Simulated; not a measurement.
ZnIn2S4: field gradients at two levels of theory

Cell: a computed structure from the Materials Project (it need not be an observed phase), taken as it stands.

Space group P6_3mc (No. 186); a = 3.9248, c = 25.3096 Å, γ = 120.00°.

```csv
site,Wyckoff,site symmetry,x,y,z
Zn,2a,3m.,0.0000,0.0000,0.4119
In3,2b,3m.,0.3333,0.6667,0.0974
In5,2b,3m.,0.6667,0.3333,0.2556
S7,2b,3m.,0.6667,0.3333,0.4317
S9,2b,3m.,0.3333,0.6667,0.1944
S10,2a,3m.,0.0000,0.0000,0.3051
S11,2a,3m.,0.0000,0.0000,0.5545
```

One atom of each set is listed.

First run. Level of theory: DFT, PBE, plane waves and PAW, scalar-relativistic, 420 eV cutoff, Γ-centred 8×8×2 k-points, Fermi–Dirac smearing 0.02 eV.

| site | V_zz (10²¹ V/m²) | η |
| --- | --- | --- |
| Zn | 8.91 | 0.00 |
| In3 | -4.46 | 0.00 |
| In5 | 5.29 | 0.00 |
| S7 | -8.14 | 0.00 |
| S9 | 9.38 | 0.00 |
| S10 | -2.93 | 0.00 |
| S11 | -5.65 | 0.00 |

Second run. The same atoms and settings, except that the functional is r2SCAN and the cutoff is 500 eV.

Problem. What does the second run give?

Solution. 

```
site   V_zz     η  change of V_zz
  Zn   9.25  0.00           +0.34
 In3  -4.44  0.00           +0.02
 In5   5.36  0.00           +0.07
  S7  -7.60  0.00           +0.54
  S9   8.95  0.00           -0.43
 S10  -3.23  0.00           -0.30
 S11  -5.34  0.00           +0.31
```

The largest change of V_zz is on S7, from -8.14 to -7.60. In per cent, |V_zz| changes by +4 on Zn, 0 to +1 on In, -7 to +10 on S (all sites that start above 0.5).

Without spin–orbit coupling (the program notes it for In) the gradients can shift by some per cent, and by up to a factor of two, as the program warns.
For the first run: With a gap of 0.12 eV under a smearing of 0.02 eV the band edges are partly filled, so small gradients can hang on the smearing and the k-mesh.
For the second run: With these PAW files V_zz is typically within 2 to 3 % of all-electron values, but misses above 10 % occur on Zn. With a gap of 0.4 eV on this mesh, the gradients can still move by some per cent as the k-mesh gets denser.

Time and hardware: of two timed runs behind this (inputs of 14 atoms), the shorter took 63 s of wall time and the longer 2 min, on one thread of Arm Neoverse V2. Launch command: `dft run input.yaml --threads 1 --pin off --max-ram 2560MiB --backend cpu --events-out ev --progress --plain --runs-dir out`. The hosts were shared, so the times are rough. The program was a development build.
